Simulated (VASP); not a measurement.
BRh in VASP: convergence with SIGMA

The system is BRh.

```
Rh B
1.0
     3.37707    0.00000    0.00000
    -1.68854    2.92463    0.00000
     0.00000    0.00000    4.09568
Rh B
2 2
Direct
  0.33333 0.66667 0.25000
  0.66667 0.33333 0.75000
  0.00000 0.00000 0.50000
  0.00000 0.00000 0.00000
```

The cell comes from a database or a generator and needn't be the stable form of this composition.

```yaml
Program: VASP 6.6.1
Task: single point
Functional: LDA
Potentials_or_basis: VASP PAW LDA potentials, release 64 (Rh_pv, B)
Cutoff: 520 eV
k_mesh: 9 × 9 × 7
Occupations: gaussian, width 0.3 eV
Spin: no spin polarisation
```

These are the settings of the first run; the series varies SIGMA, with any setting tied to it.

Hardware: 1 thread of Intel(R) Xeon(R) Platinum 8559C (Emerald Rapids), on a shared host.

```csv
SIGMA,"energy less the tightest run, at zero smearing (meV/atom)",pressure (GPa),SCF cycles,CPU time (s),peak memory (GiB)
0.3 eV,-0.94,-9.40,13,26,0.16
0.2 eV,-0.41,-9.42,13,29,0.17
0.15 eV,-0.22,-9.44,13,35,0.17
0.1 eV,-0.14,-9.45,13,36,0.16
0.05 eV,-0.09,-9.46,13,34,0.16
0.02 eV,-0.02,-9.47,13,30,0.17
0.01 eV,0.00,-9.47,13,30,0.17
```

Against the tightest run, the energy stays within 1 meV/atom from 0.3 eV on; the pressure stays within 0.1 GPa from 0.3 eV on. Narrower smearing needs a denser k mesh, so at a fixed mesh the narrowest width isn't the most accurate. The tightest run that finished is the yardstick and may itself not be fully converged.
